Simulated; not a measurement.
## LiC2N3, one structure, two calculations

Cell: a Materials Project structure (computed, not necessarily an observed phase).

```xyz
24
Lattice="5.3696 0.0000 0.0000 0.0000 5.3165 0.0000 -2.3495 0.0000 11.7102" Properties=species:S:1:pos:R:3 pbc="T T T"
Li   -1.1747    2.6582    5.8551
Li    0.0000    2.6582    0.0000
Li   -1.7621    2.1975    8.7827
Li   -0.5874    3.1189    2.9276
C     2.6652    1.5841    1.2844
C     1.5297    1.5841    4.5707
C     0.3550    3.7324   10.4258
C     1.4905    3.7324    7.1395
C    -0.1548    0.0159    7.2223
C     2.0002    0.0159   10.3430
C     3.1750    5.3005    4.4879
C     1.0199    5.3005    1.3672
N    -0.7096    3.2498   10.2559
N     2.5551    3.2498    7.3094
N     3.7298    2.0666    1.4543
N     0.4651    2.0666    4.4008
N     1.4588    1.1655    1.0472
N     2.7361    1.1655    4.8079
N     1.5613    4.1510   10.6631
N     0.2841    4.1510    6.9023
N    -0.6545    1.0579    7.4646
N     2.5000    1.0579   10.1008
N     3.6747    4.2586    4.2457
N     0.5202    4.2586    1.6095
```

Atom numbers follow the list; atoms alike are taken as one site, whose name carries the number of the first.

First run. Level of theory: DFT, PBE, plane waves and PAW, scalar-relativistic, 420 eV cutoff, Γ-centred 5×5×3 k-points, Fermi–Dirac smearing 0.02 eV.

```csv
site,atom,V_zz (10²¹ V/m²),η
Li1,1,-0.050,0.11
Li3,3,-0.089,0.07
C5,5,-2.48,0.11
C9,9,-2.42,0.09
N13,13,-3.08,0.89
N17,17,7.87,0.39
N21,21,-3.20,0.83
```

Second run. The same atoms and settings, except that the gradients are read without the response of the frozen cores to their surroundings (frozen_core: stored), which the first run includes.

Task: What does the second run give?

Result: 

| site | atom | V_zz | η | change of V_zz |
| --- | --- | --- | --- | --- |
| Li1 | 1 | -0.050 | 0.11 | 0.00 |
| Li3 | 3 | -0.089 | 0.07 | 0.00 |
| C5 | 5 | -2.31 | 0.12 | +0.17 |
| C9 | 9 | -2.25 | 0.09 | +0.17 |
| N13 | 13 | -2.97 | 0.95 | +0.11 |
| N17 | 17 | 8.21 | 0.39 | +0.34 |
| N21 | 21 | -3.09 | 0.89 | +0.11 |

The largest change of V_zz is on N17, from 7.87 to 8.21. In per cent, |V_zz| changes by -7 on C, -4 to +4 on N (all sites that start above 0.5).

The largest force is 0.4 eV/Å, so the atoms aren't at the calculated equilibrium and relaxing them would move these values.
For the first run: With these PAW files V_zz is typically within 2 to 3 % of all-electron values, but misses above 10 % occur on Li.

Run times: of two timed runs behind this (inputs of 24 atoms), the shorter took 33 s of wall time and the longer 36 s, on one thread of Intel Xeon 6975P-C (Granite Rapids). Launch command: `dft run input.yaml --threads 1 --pin off --max-ram 2560MiB --backend cpu --events-out ev --progress --plain --runs-dir out`. The hosts were shared, and the program was a development build.
